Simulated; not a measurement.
YSe:

```
CELL_PARAMETERS angstrom
0.00000 2.85150 2.85150
2.85150 0.00000 2.85150
2.85150 2.85150 0.00000
ATOMIC_POSITIONS crystal
Y 0.50000 0.50000 0.50000
Se 0.00000 0.00000 0.00000
```

* Program: an electronic-structure code
* Task: relaxation of cell and atoms
* Functional: BLYP
* Potentials or basis: built-in PAW
* Cutoff: 420 eV (not typed: the program's choice for these potentials)
* k mesh: 8 × 8 × 8
* Occupations: fermi-dirac, width 0.05 eV
* Spin: no spin polarisation

At the start: volume 23.19 Å³/atom.

Problem. Where does the relaxation end?

Solution. It ends after 6 steps and the volume is 25.29 Å³/atom (+9.1 %); space group Fm-3m (No. 225, to 0.05 Å).

The path:
| step | energy change (eV) | largest force (eV/Å) | volume (Å³) |
| --- | --- | --- | --- |
| 1 | 0.0000 | 0.0000 | 46.37 |
| 2 | -0.0560 | 0.0000 | 53.49 |
| 3 | -0.0878 | 0.0000 | 51.01 |
| 4 | -0.0886 | 0.0000 | 50.54 |
| 5 | -0.0886 | 0.0000 | 50.59 |
| 6 | -0.0889 | 0.0000 | 50.59 |

Final structure:
```
CELL_PARAMETERS angstrom
0.00000 2.93542 2.93542
2.93542 0.00000 2.93542
2.93542 2.93542 0.00000
ATOMIC_POSITIONS crystal
Y 0.50000 0.50000 0.50000
Se 0.00000 0.00000 0.00000
```

Caveat: the plane-wave basis is chosen anew once the cell has moved, so the energies of steps on either side of that aren't comparable; the PAW data sets come from PBE, with cores solved anew for the run's functional, which leaves a small shift of forces and pressure.

Time and hardware: the BLYP cell relaxation behind this (2 atoms in its input) took 11 s on 2 threads of AMD EPYC 7571, with a peak memory of 0.4 GiB. The command was `dft run input.yaml --threads 2 --pin off --max-ram 5632MiB --backend cpu --events-out ev --progress --plain --runs-dir out`. The host was shared with other jobs. The program was a development build.
